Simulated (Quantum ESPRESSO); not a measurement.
# SnSe2: equation of state with PBE

SnSe2:

```
Sn Se
1.0
     3.81100    0.00000    0.00000
    -1.90550    3.30042    0.00000
     0.00000    0.00000    6.13600
Sn Se
1 2
Direct
  0.00000 0.00000 0.00000
  0.66667 0.33333 0.75100
  0.33333 0.66667 0.24900
```

* Program: Quantum ESPRESSO 7.5
* Task: equation of state
* Functional: PBE
* Potentials or basis: SSSP 1.3 efficiency PBE
* Cutoff: 816 eV
* Density cutoff: 6531 eV
* k mesh: 8 × 8 × 5
* Occupations: fermi-dirac, width 0.05 eV
* Spin: no spin polarisation
* Mixing beta: 0.5
* Most SCF iterations: 120
* SCF threshold: 6e-10 Ry

| Property | Result |
| --- | --- |
| Equilibrium volume | 27.92 Å³/atom (rough: see the caveat) |
| Bulk modulus at fixed shape and positions | 57 GPa (rough) |

Energy against volume, from the lowest point:
```tsv
volume (Å³/atom)	energy (meV/atom)
24.182	114.39
24.697	80.88
25.212	53.99
25.726	33.03
26.241	17.40
26.755	6.55
27.270	0.00
```

All runs of the series together: 8.4 min on 1 thread of Arm Neoverse V1, on a shared host.

Caveat: the minimum lies near or beyond the end of the volumes run; the cell was scaled at fixed shape and fractional positions, which overstates the stiffness of a crystal with free parameters, most of all of layers and chains; this functional lacks dispersion, which binds the layers, so the pressure and a relaxed spacing across them are unreliable.
